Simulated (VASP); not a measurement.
# AlP: density of states

AlP, F-43m (no. 216), 2 atoms in the cell. MS2; PAW potentials P, Al (PBE set).

What the run is for: density of states.

## Input

INCAR:
```
ALGO = Normal
EDIFF = 1E-6
EFERMI = MIDGAP
ENCUT = 510
GGA_COMPAT = False
ISMEAR = -5
KPAR = 2
LASPH = True
LCHARG = False
LMIXTAU = True
LORBIT = 11
LREAL = False
LWAVE = False
METAGGA = MS2
NBANDS = 20
NEDOS = 4001
NELM = 120
PREC = Accurate
```

KPOINTS:
```
Automatic mesh
0
Gamma
  25 25 25
  0 0 0
```

POSCAR:
```
AlP
1.0
    0.0000000000      2.7255000000      2.7255000000
    2.7255000000      0.0000000000      2.7255000000
    2.7255000000      2.7255000000      0.0000000000
P Al
1 1
Direct
    0.7500000000      0.7500000000      0.7500000000
    0.0000000000      0.0000000000      0.0000000000
```

Commands:
```
cat potpaw_PBE.64/P/POTCAR potpaw_PBE.64/Al/POTCAR > POTCAR
mpirun -np 2 vasp_std > vasp.out
```

## Result

- Gap on the mesh (eV): 1.978
- Fermi level (eV): 5.335

VASP 6.6.1 took 432 s on 2 cores (AMD EPYC 9R45 (Zen 5)), a shared host.
